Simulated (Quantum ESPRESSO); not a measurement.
The system is BaO.

```
CELL_PARAMETERS angstrom
0.00000 2.75000 2.75000
2.75000 0.00000 2.75000
2.75000 2.75000 0.00000
ATOMIC_POSITIONS crystal
Ba 0.00000 0.00000 0.00000
O 0.50000 0.50000 0.50000
```

- Program: Quantum ESPRESSO 7.5
- Task: phonons
- Functional: PBEsol
- Potentials or basis: GBRV 1.5 PBEsol
- Cutoff: 612 eV
- Density cutoff: 4898 eV
- k mesh: 10 × 10 × 10, shifted
- Occupations: fermi-dirac, width 0.05 eV
- Spin: no spin polarisation
- Mixing beta: 0.5
- Most SCF iterations: 120
- SCF threshold: 4e-10 Ry

The first run showed a gap, so the response started from a second, tighter run with fixed occupations.

Q: Which optical modes does the crystal have at the zone centre, and which show in infrared and Raman spectra?

A: The optical modes are T1u. Infrared active: T1u. None is Raman active.

Optical modes at Γ, degenerate ones joined, polar ones without the macroscopic field:
```
cm⁻¹  components  symmetry  active in  IR intensity, summed ((D/Å)²/amu)
  99           3       T1u         IR                              37.52
```

Zone-centre frequencies without and with the macroscopic field along z (cm⁻¹):
|  | optical modes in rising order |
| --- | --- |
| without | 99 99 99 |
| with the field | 99 99 398 |

Run time: the PBEsol phonon run behind this took 8.9 min of wall time on one thread of Arm Neoverse V1. The host was shared with other jobs.
